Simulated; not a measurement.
Li2Si2O5 (Ccc2) from a database structure, relaxed with r2SCAN. It is orthorhombic, Ccc2 (No. 37); a = 5.805 Å, b = 14.632 Å, c = 4.779 Å in the conventional setting, 11.27 Å³ an atom. Around Li lie 4 O at 1.93–2.04 Å; around Si lie 4 O at 1.58–1.66 Å; around O lie 1 Si at 1.58 Å and 3 Li at 1.93–1.94 Å; around O lie 2 Si at 1.62 Å; around O lie 2 Si at 1.65–1.66 Å and 1 Li at 2.04 Å.

```
Li Si O
1.0
     2.90247   -7.31612    0.00000
     2.90247    7.31612    0.00000
     0.00000    0.00000    4.77863
Li Si O
4 4 10
Direct
  0.09451 0.20909 0.59600
  0.20909 0.09451 0.09600
  0.79091 0.90549 0.09600
  0.90549 0.79091 0.59600
  0.19637 0.49217 0.09397
  0.80363 0.50783 0.09397
  0.50783 0.80363 0.59397
  0.49217 0.19637 0.59397
  0.75966 0.90223 0.49882
  0.90223 0.75966 0.99882
  0.50000 0.00000 0.53579
  0.24034 0.09777 0.49882
  0.00000 0.50000 0.03579
  0.54323 0.26836 0.92964
  0.26836 0.54323 0.42964
  0.73164 0.45677 0.42964
  0.45677 0.73164 0.92964
  0.09777 0.24034 0.99882
```

The questions ask for values computed with a plane-wave code on this geometry. Spin-unpolarised throughout; all numbers are computed.

**Question.** Is there a gap with r2SCAN, and of what kind?

**Answer.** r2SCAN gives an indirect gap of 5.95 eV, from Y–C₀ (0.89 of the way from Y) to Γ; the least direct gap is 6.06 eV at Γ.

**Question.** Estimate the gap with PBE on 6×6×6.

**Answer.** PBE gives an indirect gap of 5.40 eV, from Y–C₀ (0.90 of the way from Y) to Γ; the least direct gap is 5.50 eV at Γ. The gap differs by -0.55 eV from r2SCAN's.

**Question.** What does HSE06 give for the gap (4×4×4 mesh)?

**Answer.** The HSE06 gap is indirect, 7.13 eV (Y–C₀ (0.89 of the way from Y) to Γ), below the direct gap of 7.24 eV at Γ. The gap differs by +1.18 eV from r2SCAN's.

**Question.** What does PBE0 give for the gap (4×4×4 mesh)?

**Answer.** PBE0 gives an indirect gap of 7.89 eV, from Y–C₀ (0.89 of the way from Y) to Γ; the least direct gap is 8.00 eV at Γ. The gap differs by +1.94 eV from r2SCAN's.

**Question.** How strongly does the crystal screen a field with clamped ions (r2SCAN)?

**Answer.** The electronic dielectric tensor ε∞ is 2.40, 2.41 and 2.43 along x, y and z. Born charges, averaged over directions: Li +1.04, Si +3.15, O -1.73 to -1.61 e. The program notes that the ground state's band table doesn't vouch for all the bands that the response reads.

Where an edge lies off the special points, it is a point of the mesh or the k point where a search put PBE's edge or least direct gap, reused for the other functionals, whose own edges may lie a little apart.

The meshes of the hybrids are coarse, so their gaps aren't converged to the digits shown.

Timing: 7 timed runs behind this (inputs of 18 atoms) took 12 s to 2.3 min of wall time each (median 25 s), on one NVIDIA H100 GPU, with 2 threads of AMD EPYC 7R13 (Zen 3). Among them: r2SCAN single point, 12 s; PBE band structure, 15 s; r2SCAN relaxation, 20 s; PBE relaxation, 25 s; HSE06 single point, 2 min; PBE0 single point, 2.3 min. This isn't a like-for-like benchmark. The hosts were shared with other jobs. The program was a development build.
